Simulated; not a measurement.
# Ti2Co: equilibrium cell

Method: plane-wave DFT with PAW (420 eV, 500 eV for r²SCAN). Each run relaxes cell and atoms to zero pressure from this start:

```
Ti Co
1.0
     0.00000    3.36500    3.36500
     3.36500    0.00000    3.36500
     3.36500    3.36500    0.00000
Ti Co
4 2
Direct
  0.12500 0.12500 0.12500
  0.62500 0.12500 0.12500
  0.12500 0.12500 0.62500
  0.12500 0.62500 0.12500
  0.50000 0.50000 0.50000
  0.75000 0.75000 0.75000
```

* Γ-centred k-mesh: 10×10×10
* occupation rule: Gaussian smearing, 0.1 eV
* list of starting moments (μB, in atom order): 0.19 0.19 0.19 0.19 1.58 1.58
* check for lower electronic states after the SCF: on

Lengths are those of the conventional cell, space group Fd-3m.

Problem. Order by relaxed volume, smallest first.
A. PBE
B. PBEsol
C. LDA
D. r2SCAN

Solution. C (13.49 Å³/atom), B (14.16 Å³/atom), A (14.99 Å³/atom), D (15.10 Å³/atom).

```tsv
functional	a (Å)	volume (Å³/atom)	gap on mesh (eV)
LDA	6.866	13.49	metal
PBEsol	6.979	14.16	metal
PBE	7.113	14.99	metal
r2SCAN	7.129	15.10	metal
```

Cost: 4 runs of about 15 core-minutes in all, on Oxide Virtual Turin-like Processor (Zen 5) (shared hosts).